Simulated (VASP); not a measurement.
The system is Ca3GeN.

```
Ca Ge N
1.0
     4.75730    0.00000    0.00000
     0.00000    4.75730    0.00000
     0.00000    0.00000    4.75730
Ca Ge N
3 1 1
Direct
  0.00000 0.50000 0.50000
  0.50000 0.00000 0.50000
  0.50000 0.50000 0.00000
  0.00000 0.00000 0.00000
  0.50000 0.50000 0.50000
```

| Property | Result |
| --- | --- |
| Program | VASP 6.6.1 |
| Task | relaxation of cell and atoms |
| Functional | PBE |
| Potentials or basis | VASP PAW PBE potentials, release 64 (Ca_sv, Ge_d, N) |
| Cutoff | 520 eV |
| k mesh | 6 × 6 × 6 |
| Occupations | gaussian, width 0.1 eV |
| Spin | no spin polarisation |

At the start: pressure 2.5 GPa; volume 21.53 Å³/atom.

Problem. How do energy, volume and symmetry change on relaxing?

Solution. Over 3 steps the energy falls by 7.0 meV/atom and the volume is 22.45 Å³/atom (+4.2 %); space group Pm-3m (No. 221, to 0.05 Å).

Step by step:
```
step  energy change (eV)  largest force (eV/Å)  pressure (GPa)  volume (Å³)
   1              0.0000                0.0000            2.54       107.67
   2             -0.0339                0.0000           -0.40       113.07
   3             -0.0349                0.0000            0.00       112.23
```

Final structure:
```
Ca Ge N
1.0
     4.82362    0.00000    0.00000
     0.00000    4.82362    0.00000
     0.00000    0.00000    4.82362
Ca Ge N
3 1 1
Direct
  0.00000 0.50000 0.50000
  0.50000 0.00000 0.50000
  0.50000 0.50000 0.00000
  0.00000 0.00000 0.00000
  0.50000 0.50000 0.50000
```

Run time: the PBE cell relaxation behind this (5 atoms in its input) took 66 s of wall time on one MPI rank of Intel Xeon 6975P-C (Granite Rapids). The command was `mpirun -np 1 vasp_std > vasp.out`. The host was shared, so the time is rough.
